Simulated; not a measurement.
## Relaxation: Ti₃Pd₅

The input file (plane waves):

```yaml
crystal:
  lattice:
    - [3.239962, 0.0, 0.0]
    - [0.0, 3.239962, 0.0]
    - [0.0, 0.0, 11.355257]
  atoms:
    - { symbol: Ti, position: [0.5, 0.5, 0.125] }
    - { symbol: Ti, position: [0.5, 0.5, 0.875] }
    - { symbol: Pd, position: [0.0, 0.0, 0.25] }
    - { symbol: Pd, position: [0.0, 0.0, 0.75] }
    - { symbol: Pd, position: [0.0, 0.0, 0.0] }
    - { symbol: Pd, position: [0.5, 0.5, 0.375] }
    - { symbol: Pd, position: [0.5, 0.5, 0.625] }
    - { symbol: Ti, position: [0.0, 0.0, 0.5] }
  symmetry: { tolerance: 0.0003 }
kpoints:
  mp_grid: { grid: [9, 9, 3], shift: [0, 0, 0] }
magnetization:
  spin_polarized: false
scf:
  occupations: { method: fermi_dirac }
  lower_state_search: "off"
hamiltonian:
  pseudopotentials: { kind: paw }
  xc: pbe
basis:
  ecutwfc: 420
  fft_grid_basis: typed
relax:
  max_steps: 40
  cell: { p_target: 0.0 }
  f_tol: 0.03
output:
  forces: true
  stress: true
  eigenvalues: true
  populations: true
  elf: true
  write_potential: true
  volumetric_format: npy
  dos:
    e_range: [-12, 8]
    de: 0.05
    projected: { site_lists: { Pd: [Pd], Ti: [Ti] } }
  bader: false
checkpoint:
  read: saved_state
```

Run with:

```bash
dft run input.yaml --threads 2 --pin off --max-ram 2560MiB --backend cpu --events-out ev --progress --plain --runs-dir out
```

Origin of the cell: a database entry, scaled a little.

The smearing width isn't typed, so it takes its default of 0.1 eV.

The saved state is a converged single point of the same cell.

Excerpt of the output:

```
Pseudopotentials: kind: paw
Pseudopotential: Ti, paw, valence charge 12, recommended cutoff 420 eV (normal), Ti.paw
Pseudopotential: Pd, paw, valence charge 18, recommended cutoff 420 eV (normal), Pd.paw
Functional definition: PBE
  exchange = pbe_x(kappa = kappa, mu = beta*pi^2/3)
  correlation = pbe_c(beta = beta)
Crystal: 8 atoms, lattice volume = 119.200 Å³
Basis set: ecut = 420 eV, 2357 PW (Γ), exchange–correlation on 48×48×160 points (8 copies of the dense FFT grid, shifted against one another)
Bands: 76, of which v1, the nominal top of the filled ones, is band 63 counted from 1 (62 counted from 0)
Symmetry: 16 space group operations
Space group: P4/mmm (ITA 123), of the structure as read, at distance tolerance 1.5e-3 Å
[… 6 lines left out …]
Initial density: read from a saved state, or passed on in memory by an earlier SCF of this step, an earlier step, the calling program or the single point that the run made first
Functional: x = pbe(κ = 0.804, μ = 0.219515), c = pbe(β = 0.066725)
SCF iter   1: F=—  HF=-42367.688750 eV  Δρ=2.97e-3  dr2=3.81e-2
SCF iter   2: F=—  HF=-42367.687913 eV  Δρ=1.46e-3  dr2=1.35e-2
SCF iter   3: F=—  HF=-42367.687297 eV  Δρ=2.67e-4  dr2=7.67e-4
SCF iter   4: F=—  HF=-42367.687239 eV  Δρ=1.07e-4  dr2=2.06e-5
SCF iter   5: F=—  HF=-42367.687186 eV  Δρ=2.38e-5  dr2=1.46e-6
SCF iter   6: F=-42367.687186 eV  HF=-42367.687186 eV  Δρ=5.82e-6  dr2=4.92e-8
relax step   1: F+E_penalty+E_count = -42367.687186 eV  Δ(F+E_penalty+E_count) = +0.000e0 eV  max|allowed force component| = 1.649e0 eV/Å  Δτ_max = 0.0000 Å  P = +9.360 GPa  Ω = 119.200 Å³  ( […]
relax step   2: F+E_penalty+E_count = -42368.119026 eV  Δ(F+E_penalty+E_count) = -4.318e-1 eV  max|allowed force component| = 4.982e-1 eV/Å  Δτ_max = 0.1667 Å  P = -5.500 GPa  Ω = 130.814 Å³ […]
relax step   3: F+E_penalty+E_count = -42368.233691 eV  Δ(F+E_penalty+E_count) = -1.147e-1 eV  max|allowed force component| = 2.718e-1 eV/Å  Δτ_max = 0.0309 Å  P = -2.004 GPa  Ω = 127.252 Å³ […]
relax step   4: F+E_penalty+E_count = -42368.246927 eV  Δ(F+E_penalty+E_count) = -1.324e-2 eV  max|allowed force component| = 2.307e-1 eV/Å  Δτ_max = 0.0495 Å  P = +0.879 GPa  Ω = 125.209 Å³ […]
relax step   5: F+E_penalty+E_count = -42368.255674 eV  Δ(F+E_penalty+E_count) = -8.748e-3 eV  max|allowed force component| = 2.695e-2 eV/Å  Δτ_max = 0.0119 Å  P = -0.162 GPa  Ω = 125.845 Å³ […]
relax step   6: F+E_penalty+E_count = -42368.256156 eV  Δ(F+E_penalty+E_count) = -4.816e-4 eV  max|allowed force component| = 3.110e-3 eV/Å  Δτ_max = 0.0050 Å  P = -0.005 GPa  Ω = 125.729 Å³ […]
relax step   7: F+E_penalty+E_count = -42368.257927 eV  Δ(F+E_penalty+E_count) = -1.771e-3 eV  max|allowed force component| = 3.181e-3 eV/Å  Δτ_max = 0.0000 Å  P = -0.021 GPa  Ω = 125.729 Å³  stress off target by 2.18e-2 GPa […]
SCF 7 converged in 6 iterations: F = -42368.257927 eV  dr2 = 4.70e-11
basis re-selected at this cell: Δ(F+E_penalty+E_count) = -1.771e-3 eV, ΔP = -0.017 GPa vs the last step (what re-selecting the basis moved, of the pressure what is left beyond the Pulay corre […]
SCF converged after 6 iterations
Free energy (F): -42368.257927 eV
Harris-Foulkes:  -42368.257927 eV  (|F-HF|=5.09e-11)
Internal energy: -42368.056442 eV  (E = F + TS)
E sigma→0 (E₀):  -42368.157184 eV
Entropy (-TS):   -0.201485 eV (-25.186 meV/atom)
Fermi energy:    17.580349 eV
--- Per-component energies (eV) ---
  E_band       = -1288.618495
  E_kinetic    = 3385.371653
  E_local      = -12047.668678  (includes V_loc(G=0)·N_el)
  E_nonlocal   = 1098.633256
  E_hartree    = 4929.534048
  E_xc         = -1139.989410
  E_vxc        = -1429.508468  (∫ρ·V_xc dr)
  E_paw        = -21889.430396  (= ΣΔE_a)
  E_vpaw       = -2154.515242  (= ΣTr[D̂ρ^β])
  E_aug_tail   = 0.001330  (compensation charges beyond the density's cutoff)
  E_ewald      = -16704.508245
  E_smearing   = -0.201485  (= −TS)
  Σ components = -42368.257927   (vs F -42368.257927, Δ=0.00e0)
--- Forces (eV/Å), atoms counted from 1 ---
  atom   1  Ti     0.000000     0.000000     0.003181
  atom   2  Ti     0.000000     0.000000    -0.003181
  atom   3  Pd     0.000000     0.000000     0.001808
  atom   4  Pd    -0.000000     0.000000    -0.001808
  atom   5  Pd     0.000000    -0.000000     0.000000
  atom   6  Pd     0.000000     0.000000    -0.002225
  atom   7  Pd     0.000000     0.000000     0.002225
  atom   8  Ti    -0.000000     0.000000     0.000000
  max |Σ_I F_I| component: 4.34e-19 eV/Å
--- Stress (GPa, compression-positive) ---
       -0.021808       0.000000       0.000000
        0.000000      -0.021808       0.000000
        0.000000       0.000000      -0.020560
  P = ⅓ Tr σ = -0.0214 GPa (-0.214 kbar)
--- Relaxed structure (6 steps of the walk, 6 accepted, 1 SCFs on fresh bases) ---
  F+E_penalty+E_count = -42368.257927 eV   max|allowed force component| = 3.181e-3 eV/Å   (the final SCF, on the basis selected at the relaxed cell)
  cell:  # Å, volume = 125.7294 Å³
    - [3.301645, 0.0, 0.0]
    - [0.0, 3.301645, 0.0]
    - [0.0, 0.0, 11.533900]
  atoms:
    - { symbol: Ti, position: [0.5, 0.5, 0.136972] }
    - { symbol: Ti, position: [0.5, 0.5, 0.863028] }
    - { symbol: Pd, position: [0.0, 0.0, 0.242078] }
    - { symbol: Pd, position: [0.0, 0.0, 0.757922] }
    - { symbol: Pd, position: [0.0, 0.0, 3.055e-19] }
    - { symbol: Pd, position: [0.5, 0.5, 0.380665] }
    - { symbol: Pd, position: [0.5, 0.5, 0.619335] }
    - { symbol: Ti, position: [0.0, 0.0, 0.500000] }
--- Löwdin populations: 8 sites ---
  site symbol       q [e]
     0     Ti     12.2851
     1     Ti     12.2851
     2     Pd     17.2449
     3     Pd     17.2449
     4     Pd     17.2495
     5     Pd     17.2872
     6     Pd     17.2872
     7     Ti     12.3220
  spilling = 0.022176 (of n_electrons = 126.000000)
```

The starting structure.

Space group P4/mmm (No. 123); the run's cell has a = 3.240 Å, b = 3.240 Å, c = 11.355 Å, α = 90.00°, β = 90.00°, γ = 90.00°. Shortest distances: Pd–Ti 2.70 Å, Pd–Pd 2.70 Å, Ti–Ti 2.84 Å.

The relaxed structure.

Space group P4/mmm (No. 123); the run's cell has a = 3.302 Å, b = 3.302 Å, c = 11.534 Å, α = 90.00°, β = 90.00°, γ = 90.00°. Shortest distances: Pd–Ti 2.63 Å, Pd–Pd 2.75 Å, Ti–Ti 3.16 Å.

```yaml
Free_energy_lowered_by: 71.3 meV/atom
Volume_change: 5.48 %
Final_pressure: -0.02 GPa
Relaxation_steps_listed: 7
Formation_energy_elements_under_the_same_functional_gases_as_molecules_uncorrected: -0.613 eV/atom
```

Caveats: no moments, though an odd count or open d shells may carry them; the relaxation held the start's symmetry, so the end may be a saddle point.

The run took 81 s on 2 threads of AMD EPYC 7R43 64-Core Processor (Zen 3), on a shared host, peak memory 0.62 GiB, from a saved density.
